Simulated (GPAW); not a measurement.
Crystal: LiHg.

```
Hg Li
1.0
     3.28700    0.00000    0.00000
     0.00000    3.28700    0.00000
     0.00000    0.00000    3.28700
Hg Li
1 1
Cartesian
  1.6435 1.6435 1.6435
  0.0000 0.0000 0.0000
```

```yaml
Program: GPAW 26.7.0
Task: relaxation of cell and atoms
Functional: PBE
Potentials_or_basis: GPAW PAW data sets (gpaw-data 1.2.1)
Cutoff: 800 eV
Basis: pw
k_mesh: 8 × 8 × 8
Occupations: fermi-dirac, width 0.05 eV
Spin: no spin polarisation
```

At the start: pressure 2.2 GPa; volume 17.76 Å³/atom.

Problem. How do energy, volume and symmetry change on relaxing?

Solution. Over 4 steps the energy falls by 8.2 meV/atom and the volume is 18.99 Å³/atom (+6.9 %); space group Pm-3m (No. 221, to 0.05 Å).

Step by step:
| step | energy change (eV) | largest force (eV/Å) | pressure (GPa) | volume (Å³) |
| --- | --- | --- | --- | --- |
| 1 | 0.0000 | 0.0000 | 2.24 | 35.51 |
| 2 | -0.0025 | 0.0000 | 2.02 | 35.70 |
| 3 | -0.0158 | 0.0000 | 0.33 | 37.58 |
| 4 | -0.0164 | 0.0000 | 0.01 | 37.97 |

Final structure:
```yaml
crystal:
  lattice:
    - [3.36116, 0.00000, 0.00000]
    - [0.00000, 3.36116, 0.00000]
    - [0.00000, 0.00000, 3.36116]
  atoms:
    - { symbol: Hg, position: [0.50000, 0.50000, 0.50000] }
    - { symbol: Li, position: [0.00000, 0.00000, 0.00000] }
```

Caveat: the real-space grid changes only in steps as the cell moves.

Timing: the PBE cell relaxation behind this (2 atoms in its input) took 73 s of wall time on one thread of Arm Neoverse V1. The host was shared, so the time is rough.
